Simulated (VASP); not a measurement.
Crystal: Mg3Sb2.

```
Sb Mg
1.0
     4.58200    0.00000    0.00000
    -2.29100    3.96813    0.00000
     0.00000    0.00000    7.24400
Sb Mg
2 3
Cartesian
  2.2910 1.3227 5.5417
  0.0000 2.6454 1.7023
  0.0000 0.0000 0.0000
  2.2910 1.3227 2.6803
  0.0000 2.6454 4.5637
```

| Property | Result |
| --- | --- |
| Program | VASP 6.6.1 |
| Task | relaxation of cell and atoms |
| Functional | LDA |
| Potentials or basis | VASP PAW LDA potentials, release 64 (Sb, Mg) |
| Cutoff | 600 eV |
| k mesh | 7 × 7 × 4 |
| Occupations | fermi-dirac, width 0.05 eV |
| Spin | no spin polarisation |

At the start: pressure -2.0 GPa; volume 26.34 Å³/atom.

Problem. Where does the relaxation end?

Solution. Over 7 steps the energy falls by 15.8 meV/atom and the volume is 24.96 Å³/atom (-5.3 %); space group P-3m1 (No. 164, to 0.05 Å).

Step by step:
```tsv
step	energy change (eV)	largest force (eV/Å)	pressure (GPa)	volume (Å³)
1	0.0000	0.3724	-1.99	131.71
2	-0.0552	0.3863	0.07	125.56
3	-0.0560	0.3880	0.39	124.73
4	-0.0703	0.2254	0.21	124.75
5	-0.0774	0.0389	0.00	124.76
6	-0.0791	0.0122	-0.04	124.78
7	-0.0792	0.0019	-0.05	124.78
```

Final structure:
```xyz
5
Lattice="4.5024 0.0000 0.0000 -2.2512 3.8992 0.0000 0.0000 0.0000 7.1078" Properties=species:S:1:pos:R:3 pbc="T T T"
Sb    2.2512    1.2997    5.5157
Sb    0.0000    2.5994    1.5922
Mg    0.0000    0.0000    0.0000
Mg    2.2512    1.2997    2.6129
Mg    0.0000    2.5994    4.4950
```

The LDA cell relaxation behind this (5 atoms in its input) took 4.2 min on one MPI rank of AMD EPYC 7R13 (Zen 3). Launch command: `mpirun -np 1 vasp_std > vasp.out`. The host was shared with other jobs, which can slow a run.
